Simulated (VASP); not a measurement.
# TiRu: band structure with PBEsol+D4

Crystal: TiRu.

```
CELL_PARAMETERS angstrom
3.06700 0.00000 0.00000
0.00000 3.06700 0.00000
0.00000 0.00000 3.06700
ATOMIC_POSITIONS crystal
Ru 0.00000 0.00000 0.00000
Ti 0.50000 0.50000 0.50000
```

* Program: VASP 6.6.1
* Task: band structure
* Functional: PBEsol
* Dispersion: D4
* Potentials or basis: VASP PAW PBE potentials, release 64 (Ru, Ti)
* Cutoff: 500 eV
* k mesh: 9 × 9 × 9
* Occupations: methfessel-paxton, width 0.1 eV
* Spin: no spin polarisation
* Further INCAR settings: ALGO = Normal; EDIFF = 1.00e-07; ISYM = 0

| Quantity | Value |
| --- | --- |
| Band gap along the path | none (metal or under the smearing width) |
| Dispersion energy per atom | -0.209 eV |

Levels at the corners of the path, in eV from the Fermi level:
| point | band 2 | band 3 | band 4 | band 5 | band 6 | band 7 | band 8 | band 9 | band 10 |
| --- | --- | --- | --- | --- | --- | --- | --- | --- | --- |
| Γ | -4.90 | -4.90 | -1.44 | -1.44 | -1.44 | 1.53 | 1.53 | 3.25 | 3.25 |
| X | -3.33 | -3.11 | -1.66 | -1.66 | -0.89 | -0.46 | 0.66 | 0.66 | 1.89 |
| M | -4.73 | -3.03 | -3.03 | 0.53 | 0.96 | 1.28 | 1.28 | 1.88 | 2.82 |
| Γ | -4.90 | -4.90 | -1.44 | -1.44 | -1.44 | 1.53 | 1.53 | 3.25 | 3.25 |
| R | -3.39 | -3.39 | -1.41 | -1.41 | -1.41 | 0.61 | 0.61 | 2.90 | 2.90 |
| X | -3.33 | -3.11 | -1.66 | -1.66 | -0.89 | -0.46 | 0.66 | 0.66 | 1.89 |
| M | -4.73 | -3.03 | -3.03 | 0.53 | 0.96 | 1.28 | 1.28 | 1.88 | 2.82 |
| R | -3.39 | -3.39 | -1.41 | -1.41 | -1.41 | 0.61 | 0.61 | 2.90 | 2.90 |

It took 27 s on 1 thread of Intel(R) Xeon(R) Platinum 8488C (Sapphire Rapids), on a shared host, peak memory 0.14 GiB.

Caveat: the log is that of the step along the path at fixed density, whose energy, stress, charges and moments have no meaning.
